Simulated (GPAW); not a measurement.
Input of a GPAW 26.7.0 run:

File run.py:

```python
from ase import Atoms
from ase.calculators.mixing import SumCalculator
from ase.filters import FrechetCellFilter
from ase.io import write
from ase.optimize import BFGS
from dftd3.ase import DFTD3
from gpaw import GPAW, PW, setup_paths

setup_paths.insert(0, '.')

atoms = Atoms(['Ge', 'Fe', 'Fe', 'Fe'],
              cell=[[0.0, 2.8755854299, 2.8755854299],
                    [2.8755854299, 0.0, 2.8755854299],
                    [2.8755854299, 2.8755854299, 0.0]],
              scaled_positions=[[0.0, 0.0, 0.0],
                                [0.75, 0.75, 0.75],
                                [0.25, 0.25, 0.25],
                                [0.5, 0.5, 0.5]],
              pbc=True)
atoms.set_initial_magnetic_moments([0.0, 3.0, 3.0, 3.0])

calc = GPAW(mode=PW(600),
            xc='PBEsol',
            kpts={'size': (7, 7, 7), 'gamma': True},
            occupations={'name': 'fermi-dirac', 'width': 0.05},
            nbands=30,
            convergence={'density': 1e-05, 'forces': 0.0001},
            maxiter=150,
            txt='gpaw.txt')
atoms.calc = SumCalculator([calc, DFTD3(method='pbesol', damping='d3bj')])
opt = BFGS(FrechetCellFilter(atoms), trajectory='relax.traj', logfile='-')
done = opt.run(fmax=0.02, steps=60)
calc.write('gs.gpw')
write('result.traj', atoms)
print('Converged:', done)
print('Cell:', atoms.cell.cellpar().round(4))
print('Volume:', round(atoms.get_volume(), 4))
print(atoms.get_scaled_positions().round(5))
```

Potentials or basis: PAW data sets generated in the run's folder for this functional, pw.

The run is started by

```bash
$ gpaw-setup -f PBEsol Fe Ge
$ OMP_NUM_THREADS=1 python run.py
```

Problem. Estimate the space group after relaxing (to 0.05 Å).

Solution. Fm-3m (No. 225).

Problem. What does it give for the net moment?

Solution. 5.05 μB per cell.

Final structure:
```
Ge Fe
1.0
     0.00000    2.80472    2.80472
     2.80472    0.00000    2.80472
     2.80472    2.80472    0.00000
Ge Fe
1 3
Cartesian
  0.0000 0.0000 0.0000
  4.2071 4.2071 4.2071
  1.4024 1.4024 1.4024
  2.8047 2.8047 2.8047
```

Caveat: each step starts from the last one's moments, so a moment once lost doesn't come back; the real-space grid changes only in steps as the cell moves.

Run time: the PBEsol+D3(BJ) cell relaxation behind this (4 atoms in its input) took 5.3 min of wall time on one thread of Intel Xeon Platinum 8259CL (Skylake/Cascade Lake). The host was shared, so the time is rough.
